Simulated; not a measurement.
## PtS: the effect of target pressure

PtS:

```xyz
4
Lattice="3.4945 0.0000 0.0000 0.0000 3.4945 0.0000 0.0000 0.0000 6.1163" Properties=species:S:1:pos:R:3 pbc="T T T"
Pt    0.0000    1.7472    0.0000
Pt    1.7472    0.0000    3.0581
S     0.0000    0.0000    1.5291
S     0.0000    0.0000    4.5872
```

The cell comes from a database or a generator and needn't be the stable form of this composition.

Alike in all runs:

```yaml
Program: an electronic-structure code
Task: relaxation of cell and atoms
Functional: PBEsol
Potentials_or_basis: all-electron LAPW, scalar-relativistic
Basis_error_allowed: 0.002 eV/atom
k_mesh: 8 × 8 × 5
Occupations: fermi-dirac, width 0.05 eV
Spin: no spin polarisation
```

Each run relaxes the cell or the atoms first.

Q: One run gave: relaxed volume 17.19 Å³/atom. Which target pressure did it use?
A. 0 GPa
B. 5 GPa
C. 10 GPa
D. 20 GPa
E. 30 GPa

A: C.

```tsv
target pressure	relaxed volume (Å³/atom)
0 GPa	18.33
5 GPa	17.71
10 GPa	17.19
20 GPa	16.30
30 GPa	15.53
```

Caveats: the volume moved by over 15 % (some runs).

Cost: 5 timed runs behind this (PBEsol cell relaxation; inputs of 4 atoms) took 2 to 3.5 min of wall time each (median 3 min), on 2 threads of Intel Xeon at 2.5 GHz (Skylake/Cascade Lake). The hosts were shared, and the program was a development build.
